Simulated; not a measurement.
Bi2Pd: a workflow

**What was measured.** A cell as deposited of tetragonal Bi2Pd (space group I4/mmm), temperature not stated, from the Crystallography Open Database (1957), has a, c = 3.362, 12.983 Å and 24.46 Å³/atom.

Method: r²SCAN, scalar-relativistic; no spin polarisation; PAW, 500 eV, Γ-centred 14×14×14 mesh, 0.05 eV Gaussian smearing. The datasets are the program's generated set soft_2.

The chain of runs began from a cell as deposited in COD, expanded in volume.

Starting cell, 1 % over the database's volume:

```xyz
3
Lattice="-1.6866 1.6866 6.5131 1.6866 -1.6866 6.5131 1.6866 1.6866 -6.5131" Properties=species:S:1:pos:R:3 pbc="T T T"
Bi    0.0000    0.0000    4.7285
Bi    0.0000    0.0000    8.2976
Pd    0.0000    0.0000    0.0000
```

The first steps of the search for zero pressure:

```tsv
run	level	k-mesh	kind	V (Å³/atom)	P (GPa)	gap on the mesh (eV)
1	PBE, 420 eV	8×8×8	cell and atoms relaxed	25.71	0.0	metal
2	r²SCAN	14×14×14	shape and atoms relaxed, volume fixed	25.71	-0.8	metal
```

**Question.** At which volume does r²SCAN reach zero pressure?

**Answer.** 25.26 Å³/atom, about 2.3 % over the start.

The steps that followed:

```tsv
run	level	k-mesh	kind	V (Å³/atom)	P (GPa)	E − E(final) (meV/atom)	gap on the mesh (eV)
3	r²SCAN	14×14×14	shape and atoms relaxed, volume fixed	25.56	-0.5	0.5	metal
4	r²SCAN	14×14×14	shape and atoms relaxed, volume fixed	25.37	-0.2	0.1	metal
5	r²SCAN	14×14×14	shape and atoms relaxed, volume fixed	25.26	0.0	0.0	metal
```

The final structure (symmetry read at 0.01 Å). Symmetry: I4/mmm, No. 139, tetragonal system. The conventional cell has a = 3.381 Å, b = 3.381 Å, c = 13.255 Å, α = 90.00°, β = 90.00°, γ = 90.00°. Bi (site symmetry 4mm) has 4 Pd at 2.97 Å and 4 Bi at 3.38 Å as nearest neighbours. Pd (site symmetry 4/mmm) has 8 Bi at 2.97 Å and 4 Pd at 3.38 Å as nearest neighbours. (Neighbours are counted to 15 % beyond the shortest distance.)

```
atom  site  symmetry       x       y       z
  Bi    4e       4mm  0.0000  0.0000  0.3671
  Pd    2a     4/mmm  0.0000  0.0000  0.0000
```

- At the final geometry the gap, band path included, is zero (metallic).
- Against the elements' standard states, run alike and uncorrected, the formation energy is -0.15 eV/atom.
- The runs in the table took roughly 19 core-minutes.

**Comparison.** The computed cell (3.381, 13.255 Å, 25.26 Å³/atom) differs from the database's by +3.3 % in volume, about +1.1 % in length. The axes miss by +0.6 %, +2.1 %. The static lattice lacks zero-point motion and thermal expansion, so this level's own overestimate is larger than the figure. Spin–orbit coupling, left out, also moves the volume of such heavy elements' compounds.

For elements this heavy, spin–orbit coupling would shift levels and gaps; it isn't included here.
